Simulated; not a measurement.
CdH2O2:

```
Cd O H
1.0
     3.51553    0.00000    0.00000
    -1.75776    3.04453    0.00000
     0.00000    0.00000    4.64298
Cd O H
1 2 2
Direct
  0.00000 0.00000 0.00000
  0.33333 0.66667 0.24063
  0.66667 0.33333 0.75937
  0.33333 0.66667 0.44904
  0.66667 0.33333 0.55096
```

The cell comes from a database or a generator and needn't be the stable form of this composition.

- Program: an electronic-structure code
- Task: single point
- Functional: PBE
- Potentials or basis: built-in PAW
- Cutoff: 420 eV (not typed: the program's choice for these potentials)
- k mesh: 9 × 9 × 6
- Occupations: fermi-dirac, width 0.05 eV
- Spin: no spin polarisation

On this cell: pressure 3.5 GPa; largest force 0.246 eV/Å; band gap on the k mesh 1.77 eV, indirect (least direct gap 2.10 eV).

The same run follows on a disturbed copy (atoms moved at random, drawn with an rms of 0.05 Å):

```
Cd O H
1.0
     3.51553    0.00000    0.00000
    -1.75776    3.04453    0.00000
     0.00000    0.00000    4.64298
Cd O H
1 2 2
Direct
  0.00389 0.99416 0.00173
  0.31340 0.66199 0.24421
  0.66581 0.33121 0.76348
  0.34207 0.67179 0.45186
  0.67736 0.32920 0.55163
```

What changes?

The energy moves by +3.5 meV/atom; pressure 2.9 GPa; largest force 0.564 eV/Å; band gap on the k mesh 1.71 eV, indirect (least direct gap 2.03 eV).

Forces in eV/Å, atoms in the order of the input:
```
Cd  -0.311  0.086  0.014
O    0.284 -0.038 -0.189
O    0.095 -0.058 -0.553
H   -0.038 -0.027  0.219
H   -0.030  0.037  0.508
```

Stress tensor (GPa, compression positive):
```
 3.44 -0.36  0.58
-0.36  3.67 -0.14
 0.58 -0.14  1.55
```

Caveats: odd divisions of the mesh miss points on the zone boundary, where band edges often lie, so the gap on the mesh can be too wide.

A k mesh can miss the band edges.

Of two timed runs behind this (PBE single point; inputs of 5 atoms), the shorter took 1.3 s of wall time and the longer 9.6 s, on 2 threads of Arm Neoverse V2. Launch command: `dft run input.yaml --threads 2 --pin off --max-ram 5120MiB --backend cpu --events-out ev --progress --plain --runs-dir out`. The hosts were shared, and the program was a development build.
